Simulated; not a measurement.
**TaNi3: equation of state with r2SCAN**

The system is TaNi3.

```
Ta Ni
1.0
     0.00000    2.55115    3.70454
     2.54639    0.00000    3.70454
     2.54639    2.55115    0.00000
Ta Ni
1 3
Direct
  0.00000 0.00000 0.00000
  0.75000 0.75000 0.75000
  0.25000 0.25000 0.25000
  0.50000 0.50000 0.50000
```

The cell comes from a database or a generator and needn't be the stable form of this composition.

| Item | Value |
| --- | --- |
| Program | unnamed code |
| Task | equation of state |
| Functional | r2SCAN |
| Potentials or basis | built-in PAW |
| Cutoff | 500 eV |
| Density cutoff | 2000 eV |
| k mesh | 8 × 8 × 8 |
| Occupations | fermi-dirac, width 0.05 eV |
| Spin | collinear spin, ferromagnetic start |
| Starting moments | [0.0, 1.0, 1.0, 1.0] μB |

The equilibrium volume is 12.01 Å³/atom. The bulk modulus at fixed shape and positions is 243 GPa. The pressure derivative of the bulk modulus is 4.5.

Energy against volume, from the lowest point:
```
volume (Å³/atom)  energy (meV/atom)
          11.311              33.92
          11.551              13.91
          11.792               2.92
          12.033               0.00
          12.273               4.31
          12.514              15.09
          12.755              31.66
```

All runs of the series together: 13 min on 2 threads of Arm Neoverse N1, on a shared host.

Caveat: the magnetic or orbital state may not be the lowest; the cell was scaled at fixed shape and fractional positions, which overstates the stiffness of a crystal with free parameters, most of all of layers and chains; the PAW data sets were made with another functional, which shifts forces and pressure a little. The run has no spin-orbit coupling, so splittings on Ta are missing.
